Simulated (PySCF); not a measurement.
## AlP under changes of volume

One of the cells (20.246 Å³/atom); the others are scaled copies at fixed shape and fractional positions:

```xyz
2
Lattice="0.0000 2.7255 2.7255 2.7255 0.0000 2.7255 2.7255 2.7255 0.0000" Properties=species:S:1:pos:R:3 pbc="T T T"
P     4.0882    4.0882    4.0882
Al    0.0000    0.0000    0.0000
```

- Program: PySCF 2.14.0
- Functional: PBEsol
- Potentials or basis: DZVP-MOLOPT-SR/GTH-PBE (potentials made for PBE)
- k mesh: 8 × 8 × 8
- Occupations: fermi-dirac, width 0.05 eV
- Spin: no spin polarisation

```csv
volume (Å³/atom),energy over the lowest point (meV/atom),gap on the mesh (eV)
19.031,44.36,1.30
19.436,25.17,1.35
19.841,11.73,1.39
20.246,3.50,1.44
20.651,0.00,1.48
21.056,?,?
21.461,5.44,1.55
```

**Question.** What does the run at 21.056 Å³/atom give?

**Answer.** Energy over the lowest point 0.78 meV/atom; gap on the mesh 1.51 eV.

Worked out: A Birch-Murnaghan fit of order 3 (a polynomial in V^(-2/3)) to the other rows has its minimum at 20.78 Å³/atom with B0 = V·E''(V) = 84 GPa and B' = 4.0. It gives 0.78 meV/atom at 21.056 Å³/atom, against the run's 0.78. A straight line through the other rows of the gap, of slope 2.09 eV per unit of ln V, gives 1.52 eV, against the run's 1.51.

Energies are extrapolated to zero smearing.

Caveats: the potentials were made for another functional, which shifts forces and pressure; the basis of atomic orbitals isn't converged, which shifts pressures, moduli and gaps.

A mesh can miss the band edges.

Cost: 7 timed runs behind this (inputs of 2 atoms) took 2.5 to 2.9 min of wall time each (median 2.6 min), on 2 threads of Intel Xeon at 2.5 GHz (Skylake/Cascade Lake). The hosts were shared with other jobs, which can slow a run.
